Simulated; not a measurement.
What does this script print? It uses the Python package of the program (0.2.0).

`cshf2.xyz`
```text
8
Lattice="-3.05629785 3.05629785 3.88882505 3.05629785 -3.05629785 3.88882505 3.05629785 3.05629785 -3.88882505" Properties=species:S:1:pos:R:3 pbc="T T T"
Cs    0.00000000    0.00000000    5.83323757
Cs    0.00000000    0.00000000    1.94441252
H     0.00000000    3.05629785    0.00000000
H     3.05629785    0.00000000    0.00000000
F     2.24951893   -0.80677892    3.88882501
F     0.80677895    2.24951890    3.88882505
F     0.80677892    3.86307677    0.00000004
F     2.24951890    0.80677895    0.00000000
```

Script `cshf2.py`:
```python
"""Change of polarisation in CsHF2 when one atom moves."""

import dft as az
import numpy as np


def main() -> None:
    system = az.Crystal.from_extxyz("cshf2.xyz")

    def berry(structure):
        return (
            structure.calculation()
            .kpoints(mesh=(6, 6, 6))  # sampling of the Brillouin zone
            .basis(550)
            .functional("pbesol")
            .occupations("fixed")
            .polarization(string_points=8)
            .run()
            .polarization()
        )


    vectors = np.array(system.lattice.vectors)
    shifted = system.move(5, to=np.array(system.sites[5].position) + 0.01 * np.linalg.inv(vectors)[1])
    before, after = berry(system), berry(shifted)
    for label, p in (("as typed", before), ("shifted", after)):
        print(label, "reduced polarisation:", [round(axis.reduced, 4) for axis in p.axes], "modulo", p.modulus)
    # take the change on the nearest branch, then turn it into a dipole per cell
    change = np.array([b.reduced - a.reduced for a, b in zip(before.axes, after.axes)])
    change -= before.modulus * np.round(change / before.modulus)
    dipole = change @ vectors
    print("dipole change (e A):", np.round(dipole, 4) + 0.0)
    print("column of the Born charge of", system.sites[5].symbol, "for a shift along y:", np.round(dipole / 0.01, 2) + 0.0)


if __name__ == "__main__":
    main()
```

Output of `python cshf2.py`:
```text
as typed reduced polarisation: [23.5, 23.5, 15.0] modulo 1
shifted reduced polarisation: [23.498, 23.5005, 14.9985] modulo 1
dipole change (e A): [ 0.0031 -0.0125  0.    ]
column of the Born charge of F for a shift along y: [ 0.31 -1.25  0.  ]
```

Caveats:
- The structure comes from a database of computed cells and needn't be a stable or known phase.
- Polarisation is defined up to a quantum, so only the change along a continuous path has meaning.
- Run time: 8.5 min on 1 thread of Arm Neoverse V1 (shared host), peak memory 1 GiB.
